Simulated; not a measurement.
Input and command of a calculation (plane waves; scalar-relativistic PAW potentials unless the input names others):

```yaml
crystal:
  lattice:
    - [5.8487265174, 0.0, 0.0]
    - [0.0, 5.8487265174, 0.0]
    - [0.0, 0.0, 5.8487265174]
  atoms:
    - { symbol: Zn, position: [-0.0107119779, 0.4987886718, 0.4987886718] }
    - { symbol: Zn, position: [0.4987886718, 0.4987886718, -0.0107119779] }
    - { symbol: Zn, position: [0.4987886718, -0.0107119779, 0.4987886718] }
    - { symbol: Cd, position: [0.0103649535, 0.0103649535, 0.0103649535] }
    - { symbol: Se, position: [0.7379034591, 0.7379034591, 0.2525717002] }
    - { symbol: Se, position: [0.7379034591, 0.2525717002, 0.7379034591] }
    - { symbol: Se, position: [0.2525717002, 0.7379034591, 0.7379034591] }
    - { symbol: Se, position: [0.2677411789, 0.2677411789, 0.2677411789] }
kpoints:
  mp_grid: { grid: [6, 6, 6] }
hamiltonian:
  xc: pbe
  pseudopotentials: { kind: nc, accuracy: standard }
scf:
  occupations: { method: gaussian, width: 0.05 }
output:
  forces: true
  eigenvalues: true
  stress: true
```

```bash
dft run input.yaml --threads 2 --pin off --max-ram 5120MiB --backend cpu --events-out ev --progress --plain --runs-dir out
```

Abridged log:
```
Pseudopotentials: kind: nc
Pseudopotential: Zn, nc, valence charge 20, recommended cutoff 1142.878222 eV (normal), Zn.nc.paw (PseudoDojo's, or run here from an input of PseudoDojo's; its table is named by hamiltonian.pseudopotentials.accuracy)
Pseudopotential: Cd, nc, valence charge 20, recommended cutoff 1387.780699 eV (normal), Cd.nc.paw (PseudoDojo's, or run here from an input of PseudoDojo's; its table is named by hamiltonian.pseudopotentials.accuracy)
Pseudopotential: Se, nc, valence charge 16, recommended cutoff 1170.089609 eV (normal), Se.nc.paw (PseudoDojo's, or run here from an input of PseudoDojo's; its table is named by hamiltonian.pseudopotentials.accuracy)
Functional definition: PBE
Crystal: 8 atoms, lattice volume = 200.071 Å³
Basis set: ecut = 1387.780699 eV, 23583 PW (Γ), exchange–correlation on 144×144×144 points (8 copies of the dense FFT grid, shifted against one another)
Bands: 87, of which v1, the nominal top of the filled ones, is band 72 counted from 1 (71 counted from 0)
Symmetry: 6 space group operations
Space group: R3m (ITA 160), of the structure as read, at distance tolerance 5.8e-5 Å
k-points: 32 of 216 (time reversal used)
Initial density: superposition of atomic densities (chi_scale 0.1, normalization cell, long waves kept (reshape's long-wave potential 0.01 eV rms))
Initial wavefunctions: pseudopotential atomic-orbital guess
Functional: x = pbe(κ = 0.804, μ = 0.21951497), c = pbe(β = 0.06672455)
SCF iter   1: F=—  HF=-35042.021782 eV  |F-HF|=—  |Δ(HF+E_count)|=         —  Δρ=8.65e-2  dr2=1.22e1  ethr=3.10e-3  ⟨swp⟩=7.1  Hψ=11883  notcnv=0  defer=56
SCF iter   2: F=—  HF=-35037.839466 eV  |F-HF|=—  |Δ(HF+E_count)|=    4.18e0  Δρ=2.29e-2  dr2=9.07e-1  ethr=3.10e-3  ⟨swp⟩=3.0  Hψ=5790  notcnv=0  defer=289
SCF iter   3: F=—  HF=-35037.521628 eV  |F-HF|=—  |Δ(HF+E_count)|=   3.18e-1  Δρ=7.75e-3  dr2=8.48e-2  ethr=6.30e-4  ⟨swp⟩=3.0  Hψ=4069  notcnv=0  defer=159
automatic band count: iteration 3 solves 83 bands in place of 87: the levels show a gap, and the empty bands left out lie too high to hold charge; the band table lists the bands solved (type scf.n_extra_bands for more)
SCF iter   4: F=—  HF=-35037.511430 eV  |F-HF|=—  |Δ(HF+E_count)|=   1.02e-2  Δρ=2.04e-3  dr2=1.06e-2  ethr=5.89e-5  ⟨swp⟩=2.0  Hψ=5108  notcnv=0  defer=159
SCF iter   5: F=—  HF=-35037.513434 eV  |F-HF|=—  |Δ(HF+E_count)|=   2.00e-3  Δρ=7.22e-4  dr2=7.34e-4  ethr=7.34e-6  ⟨swp⟩=2.0  Hψ=4273  notcnv=0  defer=159
SCF iter   6: F=—  HF=-35037.514015 eV  |F-HF|=—  |Δ(HF+E_count)|=   5.81e-4  Δρ=2.79e-4  dr2=1.25e-4  ethr=5.10e-7  ⟨swp⟩=2.0  Hψ=4550  notcnv=0  defer=159
SCF iter   7: F=—  HF=-35037.514250 eV  |F-HF|=—  |Δ(HF+E_count)|=   2.35e-4  Δρ=9.72e-5  dr2=9.43e-6  ethr=8.68e-8  ⟨swp⟩=2.0  Hψ=4699  notcnv=0  defer=159
SCF iter   8: F=—  HF=-35037.515189 eV  |F-HF|=—  |Δ(HF+E_count)|=   9.39e-4  Δρ=1.87e-5  dr2=3.85e-7  ethr=6.55e-9  ⟨swp⟩=2.0  Hψ=4702  notcnv=0  defer=159
SCF iter   9: F=-35037.515191 eV  HF=-35037.515191 eV  |F-HF|=3.52e-8  |Δ(HF+E_count)|=   1.66e-6  Δρ=4.00e-6  dr2=2.30e-8  ethr=6.94e-11  ⟨swp⟩=14.7  Hψ=14231  notcnv=0
SCF 1 converged in 9 iterations: F = -35037.515191 eV  dr2 = 2.30e-8
SCF converged after 9 iterations
Free energy (F): -35037.515191 eV
Harris-Foulkes:  -35037.515191 eV  (|F-HF|=3.52e-8)
Internal energy: -35037.515191 eV  (E = F + TS)
E sigma→0 (E₀):  -35037.515191 eV
Fermi energy:    8.110196 eV
--- Forces (eV/Å), atoms counted from 1 ---
  atom   1  Zn     0.04792255    -0.00195754    -0.00195754
  atom   2  Zn    -0.00195754    -0.00195754     0.04792255
  atom   3  Zn    -0.00195754     0.04792255    -0.00195754
  atom   4  Cd    -0.09278943    -0.09278943    -0.09278943
  atom   5  Se     0.01271301     0.01271301     0.03721572
  atom   6  Se     0.01271301     0.03721572     0.01271301
  atom   7  Se     0.03721572     0.01271301     0.01271301
  atom   8  Se    -0.01388111    -0.01388111    -0.01388111
--- Stress (GPa, compression-positive) ---
       -0.042688       0.112421       0.112421
        0.112421      -0.042688       0.112421
        0.112421       0.112421      -0.042688
  P = ⅓ Tr σ = -0.0427 GPa (-0.427 kbar)
```

Apart from outputs and empty bands, the input differs from a reference run on usual settings in hamiltonian.pseudopotentials: not typed → {"kind": "nc", "accuracy": "standard"}; basis.ecutwfc: 420 → not typed. The reference, at the same geometry (not necessarily relaxed), gave pressure -0.05 GPa, largest force 0.158 eV/Å, gap on the mesh 0.92 eV. This run converged in 9 SCF iterations (reference: 8) with a total energy on another zero, pressure -0.04 GPa, largest force 0.161 eV/Å, gap on the mesh 0.92 eV.

It took 44 s on 2 threads of AMD EPYC 9R45 96-Core Processor (Zen 5) (shared host), peak memory 2.3 GiB.